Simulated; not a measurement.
Elastic constants of TaRu: input and output

Method: DFT PBE, scalar-relativistic, plane waves, PAW.

Launched with:
```bash
dft run input.yaml --threads 1 --pin off --max-ram 3072MiB --backend cpu --events-out ev --progress --plain --runs-dir out
```

Input (bare energies are in eV):
```yaml
crystal:
  lattice:
    - [3.0609779157, 0.0, 0.0]
    - [0.0, 3.0609779157, 0.0]
    - [0.0, 0.0, 3.417191474]
  atoms:
    - { symbol: Ta, position: [0.5, 0.5, 0.5] }
    - { symbol: Ru, position: [0.0, 0.0, 0.0] }
basis:
  ecutwfc: 420
kpoints:
  mp_grid: { grid: [14, 14, 12] }
hamiltonian:
  xc: pbe
scf:
  occupations: { method: fermi_dirac, width: 0.15 }
output:
  forces: true
  stress: true
  eigenvalues: true
elastic:
  mode: relaxed_ion
  amplitude: 0.005
```

From the output:
```
--- Elastic constants: 4 strain directions × 4 members + reference (group order 16) ---
  dense FFT box of the reference and of every strained cell: 24×24×24
  strains applied: 11, 33, 23, 12; error gains: componentwise 1.00 (the most a stress slope's error grows in a printed constant), spectral 1.41 (1 for all six strains in a standard setting)
  C = ∂σ_k/∂η_j (tension-positive GPa; Voigt order 11 22 33 23 13 12):
       369.690    181.017    205.090      0.000      0.000      0.000
       181.017    369.690    205.090      0.000      0.000      0.000
       205.078    205.078    338.423      0.000      0.000     -0.000
        -0.000      0.000     -0.000     70.766      0.000      0.000
         0.000      0.000      0.000     -0.000     70.766     -0.000
        -0.000      0.000      0.000      0.000      0.000     67.049
  reference stress σ⁰ (GPa):     -0.000     -0.000      0.000      0.000     -0.000      0.000
  C* (energy form; C + prestress term) asymmetry max|C*_kj − C*_jk| = 1.270e-2 GPa — a small one proves nothing (zero by symmetry where the batch's group is 432, −43m or m−3m); a large one is finite-difference/SCF noise where every solve ...
  moduli (Voigt/Reuss/Hill, GPa): K = 251.13/251.10/251.12   G = 74.16/72.98/73.57   E = 201.07   ν = 0.367
  mechanically stable: yes (min eigenvalue of sym C = 67.05 GPa)
  strain η (Voigt 11):  stress-route row diagonal C_11 = 369.69 GPa, energy-path curvature d²(F+E_count+ΔE)/dδ²/Ω₀ = 369.67 GPa
    cells at ±δ against ±2δ: C31 205.20 and 205.58 GPa, apart by 0.10 % of the column's largest entry
         δ    σ_11 (GPa) F (eV) n_scf n_hpsi n_pw
    -1.000e-2      -3.8514      -15811.6247710       9  175965    636   relax 0 steps, max|allowed force component| 9.43e-29 eV/Å
    -5.000e-3      -1.8875      -15811.6276309       5  142886    639   relax 0 steps, max|allowed force component| 1.10e-28 eV/Å
     5.000e-3       1.8087      -15811.6276589       5  147586    644   relax 0 steps, max|allowed force component| 9.82e-29 eV/Å
     1.000e-2       3.5367      -15811.6249801       7  142832    645   relax 0 steps, max|allowed force component| 0.00e0 eV/Å
  strain η (Voigt 33):  stress-route row diagonal C_33 = 338.42 GPa, energy-path curvature d²(F+E_count+ΔE)/dδ²/Ω₀ = 338.38 GPa
    cells at ±δ against ±2δ: C33 338.26 and 337.77 GPa, apart by 0.14 % of the column's largest entry
         δ    σ_33 (GPa) F (eV) n_scf n_hpsi n_pw
    -1.000e-2      -3.4273      -15811.6251585       9   99495    643   relax 0 steps, max|allowed force component| 1.36e-29 eV/Å
    -5.000e-3      -1.7039      -15811.6277164       5   78618    643   relax 0 steps, max|allowed force component| 1.74e-29 eV/Å
     5.000e-3       1.6788      -15811.6277287       6   97391    646   relax 0 steps, max|allowed force component| 3.16e-30 eV/Å
     1.000e-2       3.3282      -15811.6252232       7   80890    646   relax 0 steps, max|allowed force component| 7.89e-31 eV/Å
  strain η (Voigt 23):  stress-route row diagonal C_44 = 70.77 GPa, energy-path curvature d²(F+E_count+ΔE)/dδ²/Ω₀ = 70.75 GPa
    cells at ±δ against ±2δ: C44 70.78 and 70.84 GPa, apart by 0.08 % of the column's largest entry
         δ    σ_23 (GPa) F (eV) n_scf n_hpsi n_pw
    -1.000e-2      -0.7084      -15811.6278625       8  282933    643   relax 0 steps, max|allowed force component| 0.00e0 eV/Å
    -5.000e-3      -0.3539      -15811.6283916       4  194292    643   relax 0 steps, max|allowed force component| 5.21e-29 eV/Å
     5.000e-3       0.3539      -15811.6283916       4  191381    643   relax 0 steps, max|allowed force component| 5.36e-29 eV/Å
     1.000e-2       0.7084      -15811.6278625       6  202907    643   relax 0 steps, max|allowed force component| 0.00e0 eV/Å
  strain η (Voigt 12):  stress-route row diagonal C_66 = 67.05 GPa, energy-path curvature d²(F+E_count+ΔE)/dδ²/Ω₀ = 67.07 GPa
    cells at ±δ against ±2δ: C66 67.06 and 67.07 GPa, apart by 0.03 % of the column's largest entry
         δ    σ_12 (GPa) F (eV) n_scf n_hpsi n_pw
    -1.000e-2      -0.6707      -15811.6278988       8  161372    643   relax 0 steps, max|allowed force component| 5.13e-29 eV/Å
    -5.000e-3      -0.3353      -15811.6284019       5  141827    643   relax 0 steps, max|allowed force component| 1.13e-28 eV/Å
     5.000e-3       0.3353      -15811.6284019       5  139781    643   relax 0 steps, max|allowed force component| 1.18e-28 eV/Å
     1.000e-2       0.6707      -15811.6278988       7  146149    643   relax 0 steps, max|allowed force component| 6.39e-29 eV/Å
```

It took 3.1 min on 1 thread of Arm Neoverse V2, on a shared host, peak memory 0.67 GiB.

In a metal, frequencies and elastic constants depend on the k mesh and the smearing, soft modes and shear constants most. Spin–orbit coupling is left out, which can shift energies with elements as heavy as these.